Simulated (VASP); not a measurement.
Write the native input for VASP 6.6.1 that does the following.

* Task: density of states
* Functional: PBEsol
* Potentials or basis: VASP PAW PBE potentials, release 64 (Sn_d, P)
* Cutoff: 520 eV
* k mesh: 10 × 10 × 10
* Occupations: fermi-dirac, width 0.05 eV
* Spin: no spin polarisation
* Dipole correction: no
* k mesh for the DOS: 15 × 15 × 15
* Occupations for the DOS: tetrahedron
* Further INCAR settings: ALGO = Fast; EDIFF = 1e-06; NBANDS = 16

The system is SnP.

```
CELL_PARAMETERS angstrom
0.00000 2.77934 2.77934
2.77934 0.00000 2.77934
2.77934 2.77934 0.00000
ATOMIC_POSITIONS crystal
Sn 0.50000 0.50000 0.50000
P 0.00000 0.00000 0.00000
```

The cell comes from a database or a generator and needn't be the stable form of this composition.

One way to write it, as run:

POSCAR

```
SnP
1.0
    0.0000000000      2.7793363473      2.7793363473
    2.7793363473      0.0000000000      2.7793363473
    2.7793363473      2.7793363473      0.0000000000
Sn P
1 1
Direct
    0.5000000000      0.5000000000      0.5000000000
    0.0000000000      0.0000000000      0.0000000000
```

INCAR.step1

```
SYSTEM = SnP
  ALGO = Fast
  EDIFF = 1E-6
  ENCUT = 520
  GGA = PS
  ISIF = 2
  ISMEAR = -1
  LASPH = .TRUE.
  LCHARG = .TRUE.
  LREAL = .FALSE.
  LWAVE = .FALSE.
  NBANDS = 16
  NELM = 100
  PREC = Accurate
  SIGMA = 0.05
```

KPOINTS.step1

```
k-points
0
G
  10 10 10
  0 0 0
```

INCAR.step2

```
SYSTEM = SnP
  ALGO = Fast
  EDIFF = 1E-6
  ENCUT = 520
  GGA = PS
  ICHARG = 11
  ISIF = 2
  ISMEAR = -5
  LASPH = .TRUE.
  LCHARG = .FALSE.
  LORBIT = 11
  LREAL = .FALSE.
  LWAVE = .FALSE.
  NBANDS = 16
  NEDOS = 2001
  NELM = 100
  PREC = Accurate
  SIGMA = 0.05
```

KPOINTS.step2

```
k-points
0
G
  15 15 15
  0 0 0
```

Potentials or basis: VASP PAW PBE potentials, release 64 (Sn_d, P).

Command:

```console
$ cat potpaw_PBE.64/Sn_d/POTCAR potpaw_PBE.64/P/POTCAR > POTCAR
$ cp INCAR.step1 INCAR
$ cp KPOINTS.step1 KPOINTS
$ mpirun -np 1 vasp_std > vasp.out
$ cp INCAR.step2 INCAR
$ cp KPOINTS.step2 KPOINTS
$ mpirun -np 1 vasp_std > vasp.out
```

It gave:

The valence electrons inside the program's atomic spheres are Sn 12.19; P 2.44.

It took 88 s on 1 thread of Intel(R) Xeon(R) Platinum 8259CL CPU @ 2.50GHz (Skylake/Cascade Lake) (shared host), peak memory 0.21 GiB.
